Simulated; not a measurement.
# Trial structures of CsLuS2

CsLuS2 was placed in 5 structures, taken from a database of computed structures, borrowed from other compounds or built from prototypes, and relaxed with PBEsol and then r2SCAN+rVV10 in a PAW code, symmetry kept. Energies are static, from a final single point; gaps are the least over its mesh and special points. Computed values for non-magnetic cells; some structures come from databases, others from prototypes and may be hypothetical.

```json
{"start": "CaCeN2 type (No. 123)", "ends in": "P4/mmm", "volume (Å³/atom)": "28.40", "energy, r2SCAN+rVV10 (meV/atom)": "982", "gap, r2SCAN+rVV10 (eV)": "metal", "shaken (PBEsol)": "falls 878 meV"}
{"start": "LiScO2 type (No. 141)", "ends in": "I4_1/amd", "volume (Å³/atom)": "28.94", "energy, r2SCAN+rVV10 (meV/atom)": "470", "gap, r2SCAN+rVV10 (eV)": "1.88", "shaken (PBEsol)": "falls 321 meV"}
{"start": "MgZrN2 type (No. 141)", "ends in": "I4_1/amd", "volume (Å³/atom)": "28.92", "energy, r2SCAN+rVV10 (meV/atom)": "470", "gap, r2SCAN+rVV10 (eV)": "1.88", "shaken (PBEsol)": "not tested"}
{"start": "database cell P6_3/mmc (8 atoms)", "ends in": "P6_3/mmc", "volume (Å³/atom)": "27.23", "energy, r2SCAN+rVV10 (meV/atom)": "0", "gap, r2SCAN+rVV10 (eV)": "2.42", "shaken (PBEsol)": "returns (8 atoms)"}
{"start": "InAgSe2 type (No. 160)", "ends in": "R3m", "volume (Å³/atom)": "36.10", "energy, r2SCAN+rVV10 (meV/atom)": "489", "gap, r2SCAN+rVV10 (eV)": "2.25", "shaken (PBEsol)": "not tested"}
```
Energies count from the lowest cell; the last column tells what a randomly displaced small cell does when relaxed without symmetry, which tests only the distortions that fit it.

Of the symmetric cells the lowest is the one started from database cell P6_3/mmc (8 atoms), which ends in P6_3/mmc (No. 194), 470 meV an atom below the next (MgZrN2 type (No. 141)). Other structures, not tried here, could lie lower.

The start from LiScO2 type (No. 141) relaxes into the same structure as MgZrN2 type (No. 141). The cells shaken are PBEsol's, whose volumes can differ from those tabled by ten per cent. The falls are PBEsol's, in meV an atom on the shaken cell's own mesh; a cell that falls isn't a minimum, and its place in the table may change once it distorts.

The cells in order of energy (the first three):
- database cell P6_3/mmc (8 atoms): P6_3/mmc, 27.23 Å³ an atom. Around Cs lie 6 S at 3.43 Å; around Lu lie 6 S at 2.71 Å; around S lie 3 Lu at 2.71 Å and 3 Cs at 3.43 Å.
- MgZrN2 type (No. 141): I4_1/amd, 28.92 Å³ an atom. Around Cs lie 6 S at 3.11–3.55 Å; around Lu lie 6 S at 2.57–3.11 Å; around S lie 3 Lu at 2.57–3.11 Å and 3 Cs at 3.11–3.55 Å.
- InAgSe2 type (No. 160): R3m, 36.10 Å³ an atom. Cs is surrounded by 4 S at 3.21–3.61 Å; Lu is surrounded by 4 S at 2.36–2.66 Å; S is surrounded by 1 Lu at 2.36 Å and 3 Cs at 3.21 Å; S is surrounded by 3 Lu at 2.66 Å and 1 Cs at 3.61 Å.

The lowest symmetric cell:
```
Cs Lu S
1.0
     3.97004    0.00000    0.00000
    -1.98502    3.43816    0.00000
     0.00000    0.00000   15.95992
Cs Lu S
2 2 4
Direct
  0.33333 0.66667 0.25000
  0.66667 0.33333 0.75000
  0.00000 0.00000 0.50000
  0.00000 0.00000 0.00000
  0.33333 0.66667 0.90981
  0.66667 0.33333 0.09019
  0.66667 0.33333 0.40981
  0.33333 0.66667 0.59019
```

Spin-orbit coupling is left out.

Wall times with 4 to 8 atoms in the input: r2SCAN+rVV10 single point (5 runs), 16 to 92 s each; r2SCAN+rVV10 relaxation (5 runs), 32 s to 2.7 min each; PBEsol relaxation (8 runs), 10 s to 8.7 min each. They ran on 2 to 4 threads of various Arm Neoverse and Intel Xeon processors. Launch command of the longest: `dft run input.yaml --threads 2 --pin off --max-ram 2211MiB --backend cpu --events-out ev --progress --plain --runs-dir out`. This isn't a like-for-like benchmark. The hosts were shared with other jobs. The program was a development build.
